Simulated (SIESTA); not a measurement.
# CdO (Monteponite) (Fm-3m) in SIESTA: notebook, part 2 of 2

SIESTA 5.4.2. The steps go on from the part before.

### Step 3. Optical spectrum, PBE

File run.py:

```python
from ase import Atoms
from ase.calculators.siesta import Siesta
from ase.units import Ry, GPa

atoms = Atoms(
    ['Cd', 'O'],
    cell=[
        [0.0, 2.3495, 2.3495],
        [2.3495, 0.0, 2.3495],
        [2.3495, 2.3495, 0.0],
    ],
    scaled_positions=[
        [0.0, 0.0, 0.0],
        [0.5, 0.5, 0.5],
    ],
    pbc=True,
)

fdf = {
    'SCFMustConverge': False,
    'OccupationFunction': 'FD',
    'ElectronicTemperature': '0.05 eV',
    'MaxSCFIterations': '120',
    'SCF.Mixer.Method': 'Pulay',
    'SCF.Mixer.Weight': '0.25',
    'SCF.Mixer.History': '8',
    'SCF.DM.Tolerance': '5.0e-05',
    'SCF.H.Tolerance': '1.0e-03 eV',
    'WriteForces': 'true',
    'Charge.Mulliken': 'end',
    'OpticalCalculation': 'true',
    'Optical.Energy.Minimum': '0.0 eV',
    'Optical.Energy.Maximum': '30 eV',
    'Optical.Broaden': '0.2 eV',
    'Optical.Mesh': ['8 8 8'],
    'Optical.OffsetMesh': 'true',
    'Optical.PolarizationType': 'unpolarized',
    'Optical.Vector': ['0.0 0.0 1.0'],
}
calc = Siesta(
    label="CdO",
    command="siesta < PREFIX.fdf > PREFIX.out",
    pseudo_path="pseudos",
    pseudo_qualifier="",
    xc=('GGA', 'PBE'),
    basis_set="TZP",
    mesh_cutoff=800 * Ry,
    energy_shift=0.002 * Ry,
    kpts=[8, 8, 8],
    spin="non-polarized",
    fdf_arguments=fdf,
)
atoms.calc = calc

print(f"energy = {atoms.get_potential_energy():.6f} eV")
free = atoms.get_potential_energy(force_consistent=True)
print(f"free energy = {free:.6f} eV")
print("forces (eV/A):")
print(atoms.get_forces(apply_constraint=False).round(6))
print("stress (GPa, Voigt order, tension positive):", (atoms.get_stress() / GPa).round(4))
```

Potentials or basis: PseudoDojo 0.4 standard (PBE files), TZP (energy shift 0.002 Ry).

Run with:

```bash
python run.py
```

The log of the run:

```text
Job completed
energy = -5220.517079 eV
free energy = -5220.518020 eV
forces (eV/A):
[[ 0.  0.  0.]
 [ 0.  0. -0.]]
stress (GPa, Voigt order, tension positive): [-6.757e+00 -6.757e+00 -6.757e+00 -2.000e-04 -2.000e-04 -2.000e-04]
```

CdO.fdf:

```text
SystemName	CdO
SystemLabel	CdO

Charge.Mulliken	end
ElectronicTemperature	0.05 eV
MaxSCFIterations	120
OccupationFunction	FD
Optical.Broaden	0.2 eV
Optical.Energy.Maximum	30 eV
Optical.Energy.Minimum	0.0 eV
%block Optical.Mesh
8 8 8
%endblock Optical.Mesh
Optical.OffsetMesh	true
Optical.PolarizationType	unpolarized
%block Optical.Vector
0.0 0.0 1.0
%endblock Optical.Vector
OpticalCalculation	true
SCF.DM.Tolerance	5.0e-05
SCF.H.Tolerance	1.0e-03 eV
SCF.Mixer.History	8
SCF.Mixer.Method	Pulay
SCF.Mixer.Weight	0.25
SCFMustConverge	False
WriteForces	true

Spin	non-polarized
XC.functional	GGA
XC.authors	PBE

MeshCutoff	10884.554409746897	eV
PAO.EnergyShift	0.027211386024367245	eV

NumberOfSpecies	2
NumberOfAtoms	2
%block ChemicalSpecieslabel
    1 48 Cd.1 Cd.1.psml
    2 8 O.2 O.2.psml
%endblock ChemicalSpecieslabel

%block PAO.BasisSizes
    Cd.1	TZP
    O.2	TZP
%endblock PAO.BasisSizes

LatticeConstant	1.0 Ang
%block LatticeVectors
    0.0 2.3495 2.3495
    2.3495 0.0 2.3495
    2.3495 2.3495 0.0
%endblock LatticeVectors
AtomicCoordinatesFormat	Ang
%block AtomicCoordinatesAndAtomicSpecies
    0.0 0.0 0.0 1
    2.3495 2.3495 2.3495 2
%endblock AtomicCoordinatesAndAtomicSpecies
%block DM.InitSpin
%endblock DM.InitSpin

#KPoint grid
%block kgrid_Monkhorst_Pack
     8       0       0  0.0
     0       8       0  0.0
     0       0       8  0.0
%endblock kgrid_Monkhorst_Pack
```

CdO.out:

```text
Version         : 5.4.2

                           ***********************
                           *  WELCOME TO SIESTA  *
                           ***********************

 NOTE: Siesta V5 introduces some new defaults for basis-set generation
 NOTE: which might lead to slightly different numerical results.
 NOTE: Please see the manual for full details and compatibility measures.

reinit: Reading from standard input
reinit: Dumping input in INPUT_TMP.63198
************************** Dump of input data file ****************************
SystemName	CdO
SystemLabel	CdO
Charge.Mulliken	end
ElectronicTemperature	0.05 eV
MaxSCFIterations	120
OccupationFunction	FD
Optical.Broaden	0.2 eV
Optical.Energy.Maximum	30 eV
Optical.Energy.Minimum	0.0 eV
%block Optical.Mesh
8 8 8
%endblock Optical.Mesh
Optical.OffsetMesh	true
Optical.PolarizationType	unpolarized
[... 781 lines left out ...]
Species: O.2
Atom  Qatom  Qorb
               2s      2s      2s      2py     2pz     2px     2py     2pz
               2px     2py     2pz     2px     3Pdxy   3Pdyz   3Pdz2   3Pdxz
               3Pdx2-y2
   2  6.811   1.899  -0.140   0.085   1.914   1.914   1.914  -0.406  -0.406
             -0.406   0.139   0.139   0.139   0.005   0.005   0.006   0.005

              0.006

mulliken: Qtot =       26.000

Mulliken Atomic Populations:
Atom #   charge [q] valence [e]  Species
     1     0.810511   19.189489  Cd.1
     2    -0.810511    6.810511  O.2
 Total     0.000000

Optical: Performing optical calculation:

Optical: Polarization type       = unpolarized
Optical: Minimum of energy range =   0.0000 Ry
Optical: Maximum of energy range =   2.2050 Ry
Optical: Gaussian broadening     =   0.0147 Ry
Optical: Scissor operator        =   0.0000 Ry
Optical: Number of bands         =       42
Optical: Number of electrons     =       26
Optical: BZ mesh dimensions      =    8   8   8

Optical: Vectors defining the plane that contains the Efield:
Optical:      1.00000     0.00000     0.00000
Optical:      0.00000    -1.00000     0.00000

Optical: Checking f-sum rule  0.232199
Optical: For insulators and closed shell systems
Optical: this number should be close to 1 if an enough
Optical: number of unoccupied bands have been included

Job completed
```

Results:

| Quantity | Value |
| --- | --- |
| Free energy | -5220.5180 eV |
| Pressure | 6.8 GPa |
| Band gap on the k mesh | none (metal or under the smearing width) |

Dielectric function (mean over the directions given):
| energy (eV) | real part | imaginary part |
| --- | --- | --- |
| 0.30 | 5.78 | 0.33 |
| 1.30 | 7.17 | 1.67 |
| 2.30 | 5.43 | 5.57 |
| 3.40 | 4.11 | 5.15 |
| 4.40 | 3.20 | 5.29 |
| 5.40 | 2.28 | 4.89 |
| 6.50 | 2.33 | 5.56 |
| 7.50 | 1.27 | 2.08 |
| 8.50 | 1.90 | 3.56 |
| 9.60 | 0.18 | 1.87 |
| 10.60 | 1.93 | 2.41 |
| 11.70 | 1.82 | 2.88 |
| 12.70 | -0.07 | 2.77 |
| 13.70 | -0.44 | 3.64 |
| 14.80 | -0.42 | 2.19 |
| 15.80 | -0.48 | 1.33 |
| 16.80 | -0.19 | 1.06 |
| 17.90 | 0.19 | 0.83 |
| 18.90 | 0.14 | 0.66 |
| 20.00 | -0.23 | 0.99 |

Caveat: the basis holds too few empty states to meet the f-sum rule, so the spectrum is short of weight at high energy; semicore shells carry a single zeta, which can move pressures by several GPa and volumes by a few percent; spectra need much finer meshes, so this one isn't converged; independent-particle spectra lack excitons; the intraband (Drude) part of a metal's response may be missing; the basis of atomic orbitals isn't converged, which shifts pressures, moduli and gaps.
